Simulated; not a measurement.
Input and command of a calculation (plane waves; scalar-relativistic PAW potentials unless the input names others):

```yaml
crystal:
  lattice:
    - [-1.65128, 1.65128, 1.65128]
    - [1.65128, -1.65128, 1.65128]
    - [3.30256, 3.30256, 0.0]
  atoms:
    - { symbol: Ta, position: [0.0454193111, 0.0454193111, 0.0] }
    - { symbol: Ta, position: [0.4545806889, 0.4545806889, 0.5] }
basis:
  ecutwfc: 420
kpoints:
  mp_grid: { grid: [18, 18, 10] }
hamiltonian:
  xc: lda
scf:
  occupations: { method: gaussian, width: 0.15 }
  max_iter: 1
output:
  forces: true
  eigenvalues: true
  stress: true
```

```bash
dft run input.yaml --threads 2 --pin off --max-ram 5120MiB --backend cpu --events-out ev --progress --plain --runs-dir out
```

Abridged log:
```
Basis set: ecut = 420 eV, 709 PW (Γ)
Bands: 17, of which v1, the nominal top of the filled ones, is band 13 counted from 1 (12 counted from 0)
Symmetry: 8 space group operations
k-points: 546 of 3240
SCF iter   1: F=—  HF=-19364.937751 eV  |F-HF|=—  |Δ(HF+E_count)|=         —  Δρ=5.93e-3  dr2=7.91e-3  ethr=1.77e-3  ⟨swp⟩=4.2  Hψ=88846  notcnv=0
```

Find the fault.

The fault is too few SCF iterations (scf.max_iter: not typed → 1, the first being the value of the sound run). Setting it back cures it. The log, from which this was withheld above, says: «Error: did not converge after 1 iterations: dr2 = 7.91e-3 (threshold 1.00e-7), under the density mixer `msr1`, which `scf.mixing.algorithm: auto` chose by the deck's other keys (type `scf.mixing.algorithm: msr1` to keep it); raise `scf.max_iter`, which need not help a stalled SCF, or adjust the mixing (`scf.mixing`) or, under a smearing, its width (`scf.occupations.width` …» The run stopped without converging. A reference run from the same start on usual settings converged with pressure -7.55 GPa, largest force 1.468 eV/Å, no gap on the mesh.

Time: 4.8 s on 2 threads of Arm Neoverse V1, on a shared host, peak memory 0.47 GiB.